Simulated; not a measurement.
## Several inputs for BaPdI₄O₁₂

Cell: a refined structure from the COD, ions relaxed with PBE at fixed cell.

```xyz
18
Lattice="5.7529 0.0000 0.0000 -2.7957 6.7759 0.0000 -0.6210 -2.6021 7.6656" Properties=species:S:1:pos:R:3 pbc="T T T"
Ba   -2.3572    3.0938    5.7513
Pd   -0.8303    4.4348    1.7442
I     0.2974    0.2300    7.0918
I     0.4295    1.8087    3.3650
I     3.0861   -0.9698    4.5919
I     3.9151    0.0982    0.7276
O    -1.3395    1.0560    7.5666
O     1.4835    2.2829    1.0738
O    -0.5791   -1.2656    6.4767
O    -1.0996    2.6376    2.6223
O    -0.4702    1.3181    4.8981
O     1.2674    3.3099    4.0143
O    -1.1615    5.2584    3.5364
O     2.4361    0.7292    4.8081
O     2.3087   -1.6728    6.1161
O    -0.6531    6.2346    0.8373
O     4.4801   -0.2765    2.4346
O     1.2692    2.8737    7.4981
```

Atoms are numbered from 1 in the order listed; like atoms form one site, named after its first atom.

Reference run. The numbers come from a DFT calculation (PBE, plane waves and PAW, scalar-relativistic, 420 eV cutoff, Γ-centred 4×3×3 k-points, Fermi–Dirac smearing 0.02 eV).

It gives V_zz (10²¹ V/m²) I4 -50.5 (η 0.03), O12 14.96 (η 0.17), Pd -14.88 (η 0.11), among others. Each of these runs changes the input as listed (caps on SCF iterations aside):

A. basis.xc_grid: not typed → 1; scf.convergence.dr2_threshold: not typed → 1e-11
B. hamiltonian.pseudopotentials: {kind: paw} → {kind: paw, source: jth}; scf.n_extra_bands: not typed → 16

Question: Which of these changes matter for the gradients?

Answer: 

```tsv
run	I4 V_zz (η)	O12 V_zz (η)	Pd V_zz (η)	largest change of a gradient tensor, all atoms	note
A	-50.6 (0.03)	14.96 (0.17)	-14.88 (0.11)	0.00	converged
B	-55.7 (0.06)	16.19 (0.16)	-4.60 (0.61)	10.29	converged; another set of PAW files; cutoff taken 1380 eV
```

Run B moves them most, on Pd (V_zz from -14.88 to -4.60).

Run B changes hamiltonian.pseudopotentials, scf.n_extra_bands together, so the table can't tell their shares apart.

On the reference run: Without spin–orbit coupling the gradients at and beside I can be off by some per cent, at some sites by more. With these PAW files V_zz is typically within 2 to 3 % of all-electron values, but misses above 10 % occur on Pd.

Timing: 3 timed runs behind this (inputs of 18 atoms) took 37 s to 1.9 min of wall time each, on 4 threads of Arm Neoverse V2. Launch command: `dft run input.yaml --threads 4 --pin off --max-ram 8192MiB --backend cpu --events-out ev --progress --plain --runs-dir out`. The hosts were shared, so the times are rough. The program was a development build.
